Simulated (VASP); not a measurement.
A run of VASP 6.6.1:

The input POSCAR:

```
CaF2
1.0
    3.7495730000      0.0000000000      0.0000000000
    0.0000000000      3.7495730000      0.0000000000
    0.0000000000      0.0000000000      3.0228940000
Ca F
1 2
Direct
    0.0000000000      0.0000000000      0.5000000000
    0.5000000000      0.0000000000      0.0000000000
    0.0000000000      0.5000000000      0.0000000000
```

Contents of INCAR.step1:

```
  ALGO = Normal
  EDIFF = 1E-5
  ENCUT = 520
  GGA = PE
  ISIF = 2
  ISMEAR = -1
  LASPH = True
  LCHARG = False
  LREAL = False
  LWAVE = True
  NELM = 80
  PREC = Accurate
  SIGMA = 0.05
```

File INCAR.step2:

```
  AEXX = 0.25
  ALGO = Normal
  EDIFF = 1E-6
  ENCUT = 520
  GGA = PE
  HFRCUT = -1
  ISIF = 2
  ISMEAR = -1
  ISTART = 1
  LASPH = True
  LCHARG = False
  LHFCALC = True
  LREAL = False
  LWAVE = False
  NELM = 80
  PREC = Accurate
  PRECFOCK = Fast
  SIGMA = 0.05
```

KPOINTS

```
k-points
0
Gamma
  4 4 5
```

Potentials or basis: VASP PAW PBE potentials, release 64 (Ca_sv, F).

Run with:

```console
$ cat potpaw_PBE.64/Ca_sv/POTCAR potpaw_PBE.64/F/POTCAR > POTCAR
$ cp INCAR.step1 INCAR
$ mpirun -np 1 vasp_std > vasp.out
$ cp INCAR.step2 INCAR
$ mpirun -np 1 vasp_std > vasp.out
```

Hardware: 1 thread of Intel(R) Xeon(R) 6975P-C (Granite Rapids), with other jobs on the host.

Problem. How long does it take, and how much memory?

Solution. Wall time 5.2 min on 1 thread of Intel(R) Xeon(R) 6975P-C (Granite Rapids), on a shared host, peak memory 0.16 GiB. Counts: scf iterations 10, k points 18.
